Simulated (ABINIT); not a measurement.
Crystal: HfBe2.

```
Hf Be
1.0
     3.77950    0.00000    0.00000
    -1.88975    3.27314    0.00000
     0.00000    0.00000    3.16996
Hf Be
1 2
Direct
  0.00000 0.00000 0.00000
  0.66667 0.33333 0.50000
  0.33333 0.66667 0.50000
```

The cell comes from a database or a generator and needn't be the stable form of this composition.

| Item | Value |
| --- | --- |
| Program | ABINIT 10.8.3 (patched build) |
| Task | single point |
| Functional | PBE |
| Potentials or basis | JTH PAW PBE v2.0 |
| Cutoff | 517 eV |
| k mesh | 8 × 8 × 8 |
| Occupations | fermi-dirac, width 0.05 eV |
| Spin | no spin polarisation |

On this cell: pressure 0.5 GPa; largest force under 0.003 eV/Å; band gap on the k mesh none (metal or under the smearing width).

The same run follows on a disturbed copy (atoms moved at random, drawn with an rms of 0.05 Å):

```
Hf Be
1.0
     3.77950    0.00000    0.00000
    -1.88975    3.27314    0.00000
     0.00000    0.00000    3.16996
Hf Be
1 2
Direct
  0.99885 0.98827 0.99568
  0.65217 0.33146 0.49347
  0.32917 0.67454 0.49961
```

Problem. What does the disturbed cell give?

Solution. The energy (extrapolated to zero smearing) moves by +9.9 meV/atom; pressure 0.7 GPa; largest force 0.651 eV/Å; band gap on the k mesh none (metal or under the smearing width).

Forces in eV/Å, atoms in the order of the input:
```
Hf  -0.513  0.400  0.024
Be   0.362 -0.002  0.052
Be   0.150 -0.397 -0.076
```

Stress tensor (GPa, compression positive):
```
 0.96  0.18 -0.02
 0.18  0.58  0.03
-0.02  0.03  0.67
```

Run times: of two timed runs behind this (PBE single point; inputs of 3 atoms), the shorter needed 17 s of wall time and the longer 74 s, on one thread of AMD EPYC 7R13 (Zen 3). Launch command: `abinit run.abi > log 2>&1`. The hosts were shared with other jobs, which can slow a run.
